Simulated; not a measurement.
**BaTiO3: what a change does to the field gradients**

Base: a COD entry whose atoms were relaxed with PBE, the cell held.

```
CELL_PARAMETERS angstrom
3.99980 0.00000 0.00000
0.00000 3.99980 0.00000
0.00000 0.00000 4.01800
ATOMIC_POSITIONS crystal
Ba 0.00000 0.00000 0.99703
Ti 0.50000 0.50000 0.48265
O 0.50000 0.50000 0.02227
O 0.50000 0.00000 0.51302
O 0.00000 0.50000 0.51302
```

Atoms are numbered from 1 in the order listed; like atoms form one site, named after its first atom.

Level of theory: DFT, PBE, plane waves and PAW, scalar-relativistic, 420 eV cutoff, Γ-centred 8×8×8 k-points, Fermi–Dirac smearing 0.02 eV.

Gradients in 10²¹ V/m²:

```tsv
site	atoms	V_zz base	η base	V_zz variant	η variant
Ba	1	-0.69	0.00	-0.55	0.00
Ti	2	-0.10	0.00	-0.81	0.00
O3	3	1.59	0.00	1.60	0.00
O4	4, 5	2.80	0.05	2.77	0.13
```

**Question.** Which change was made?
A. z stretched by 3 %, ions relaxed
B. z compressed by 1 %, ions relaxed
C. volume scaled by 1.06, ions relaxed
D. volume scaled by 0.98, ions relaxed

**Answer.** B. The largest change of V_zz is on Ti, from -0.10 to -0.81. In per cent, |V_zz| changes by -20 on Ba, -1 to +1 on O (all sites that start above 0.5).

Without spin–orbit coupling (the program notes it for Ba) the gradients can shift by some per cent, and by up to a factor of two, as the program warns.
For the base: At this cell the principal stresses reach 5 GPa in size with PBE, which can matter for small gradients.

Time and hardware: 5 timed runs behind this (inputs of 5 atoms) took 42 to 63 s of wall time each (median 58 s), on one thread of Intel Xeon Platinum 8488C (Sapphire Rapids). Launch command: `dft run input.yaml --threads 1 --pin off --max-ram 3072MiB --backend cpu --events-out ev --progress --plain --runs-dir out`. The hosts were shared, and the program was a development build.
